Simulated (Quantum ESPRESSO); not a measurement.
# CuO (Tenorite) under changes of volume

One of the cells (10.135 Å³/atom); the others are scaled copies at fixed shape and fractional positions:

```
Cu O
1.0
     2.34185   -1.71130    0.00000
     2.34185    1.71130    0.00000
    -0.85003    0.00000    5.05787
Cu O
2 2
Direct
  0.50000 0.00000 0.50000
  0.00000 0.50000 0.00000
  0.41840 0.58160 0.75000
  0.58160 0.41840 0.25000
```

- Program: Quantum ESPRESSO 7.5
- Functional: PBE
- Potentials or basis: SSSP 1.3 efficiency PBE
- Cutoff: 748 eV
- Density cutoff: 5987 eV
- k mesh: 10 × 10 × 5
- Occupations: fermi-dirac, width 0.05 eV
- Spin: no spin polarisation

```tsv
volume (Å³/atom)	energy over the lowest point (meV/atom)	pressure (GPa)	largest force (eV/Å)
9.527	52.64	18.9	0.033
9.730	31.30	13.9	0.112
9.932	15.97	9.4	0.184
10.135	6.00	5.4	0.251
10.338	?	?	?
10.540	0.00	-1.3	0.367
10.743	3.01	-4.2	0.419
```

Task: What does the run at 10.338 Å³/atom give?

Result: Energy over the lowest point 0.86 meV/atom; pressure 1.9 GPa; largest force 0.312 eV/Å.

Worked out: A Birch-Murnaghan fit of order 3 (a polynomial in V^(-2/3)) to the other rows has its minimum at 10.48 Å³/atom with B0 = V·E''(V) = 163 GPa and B' = 4.6 at fixed shape and positions, which overstates the stiffness. It gives 0.84 meV/atom at 10.338 Å³/atom, against the run's 0.86, and -dE/dV = 2.3 GPa, against 1.9.

Energies are extrapolated to zero smearing.

Caveats: the run has no spin polarisation.

Timing: 7 timed runs behind this (PBE single point; inputs of 4 atoms) took 90 s to 2.1 min of wall time each (median 96 s), on one thread of Arm Neoverse V1. Launch command: `OMP_NUM_THREADS=1 pw.x -in pw.in > pw.out`. The hosts were shared with other jobs.
